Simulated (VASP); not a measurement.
The system is Ta2H.

```
Ta H
1.0
     1.72050   -2.37147    0.00000
     1.72050    2.37147    0.00000
     0.00000    0.00000    4.75857
Ta H
2 1
Direct
  0.50000 0.00000 0.73543
  0.00000 0.50000 0.26457
  0.00000 0.00000 0.00000
```

The cell comes from a database or a generator and needn't be the stable form of this composition.

```yaml
Program: VASP 6.6.1
Task: single point
Functional: PBE
Potentials_or_basis: VASP PAW PBE potentials, release 64 (Ta_pv, H)
Cutoff: 520 eV
k_mesh: 10 × 10 × 6
Occupations: fermi-dirac, width 0.05 eV
Spin: no spin polarisation
```

On this cell: pressure 2.3 GPa; largest force under 0.003 eV/Å; band gap on the k mesh none (metal or under the smearing width).

The same run follows on a disturbed copy (atoms moved at random, drawn with an rms of 0.05 Å):

```
CELL_PARAMETERS angstrom
1.72050 -2.37147 0.00000
1.72050 2.37147 0.00000
0.00000 0.00000 4.75857
ATOMIC_POSITIONS crystal
Ta 0.50439 0.99568 0.74278
Ta 0.96697 0.47752 0.26538
H 0.99550 0.98936 0.99842
```

Task: What changes?

Result: The energy (extrapolated to zero smearing) moves by +15.6 meV/atom; pressure 2.5 GPa; largest force 0.871 eV/Å; band gap on the k mesh none (metal or under the smearing width).

Forces on the atoms (eV/Å):
```
Ta  -0.730  0.244 -0.409
Ta   0.697 -0.206  0.193
H    0.033 -0.037  0.216
```

Stress tensor (GPa, compression positive):
```
 1.12 -0.46 -0.46
-0.46  2.78 -0.12
-0.46 -0.12  3.75
```

Of two timed runs behind this (PBE single point; inputs of 3 atoms), the shorter took 34 s of wall time and the longer 85 s, on one MPI rank of Intel Xeon Platinum 8488C (Sapphire Rapids). Launch command: `mpirun -np 1 vasp_std > vasp.out`. The hosts were shared, so the times are rough.
